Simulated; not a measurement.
## Sb2Os: what symmetry allows forces and stress to be

```yaml
crystal:
  lattice:
    - [5.98121, 0.00000, 0.06823]
    - [0.00000, 6.60088, 0.00000]
    - [0.03682, 0.00000, 3.10423]
  atoms:
    - { symbol: Sb, position: [0.16564, 0.36761, 0.98063] }
    - { symbol: Sb, position: [0.83436, 0.63239, 0.01937] }
    - { symbol: Sb, position: [0.66564, 0.13239, 0.48063] }
    - { symbol: Sb, position: [0.33436, 0.86761, 0.51937] }
    - { symbol: Os, position: [0.00000, 0.00000, 0.00000] }
    - { symbol: Os, position: [0.50000, 0.50000, 0.50000] }
```

Method: DFT PBE, scalar-relativistic, plane waves, PAW.

Plane waves to 420 eV, a k mesh through Γ of 6×6×12 on the computed 6-atom cell and Gaussian smearing (0.05 eV); no spin polarisation.

This distorted cell has space group P2_1/c, with 4 operations.

Problem. Without a calculation: in which directions can each atom feel a force?

Solution. A force must be left unchanged by every operation that keeps its atom in place, so it lies in the space that those operations leave fixed. Atoms that the group maps onto each other feel forces of one size.
```json
{"atom": "Sb1", "site symmetry": "1", "operations at the site": "1", "equivalent to atom": "1", "allowed force (Cartesian)": "any direction"}
{"atom": "Sb2", "site symmetry": "1", "operations at the site": "1", "equivalent to atom": "1", "allowed force (Cartesian)": "any direction"}
{"atom": "Sb3", "site symmetry": "1", "operations at the site": "1", "equivalent to atom": "1", "allowed force (Cartesian)": "any direction"}
{"atom": "Sb4", "site symmetry": "1", "operations at the site": "1", "equivalent to atom": "1", "allowed force (Cartesian)": "any direction"}
{"atom": "Os5", "site symmetry": "-1", "operations at the site": "2", "equivalent to atom": "5", "allowed force (Cartesian)": "none"}
{"atom": "Os6", "site symmetry": "-1", "operations at the site": "2", "equivalent to atom": "5", "allowed force (Cartesian)": "none"}
```

That leaves 3 independent force components of 18. A relaxation in this cell that keeps the symmetry moves the atoms in these directions alone.

Problem. And the stress tensor?

Solution. It must be invariant under the point group, which leaves 4 independent components: yz, xy vanish.

Problem. Do the computed values obey this?

Solution. Yes. Forces (eV/Å):
```
Sb1  1.594 -1.361  0.372
Sb2 -1.594  1.361 -0.372
Sb3  1.594  1.361  0.372
Sb4 -1.594 -1.361 -0.372
Os5  0.000  0.000  0.000
Os6  0.000  0.000  0.000
```

Stress (GPa, compression positive, xx yy zz yz xz xy): 9.48 12.38 11.78 0.00 -5.18 0.00. The program imposes the same operations on density, forces and stress, so this confirms the analysis and is no independent test of the calculation.

Spin–orbit coupling is left out, which can shift energies with elements as heavy as these.

The PBE single point behind this (6 atoms in its input) needed 43 s on one thread (processor not recorded). The program was a development build.
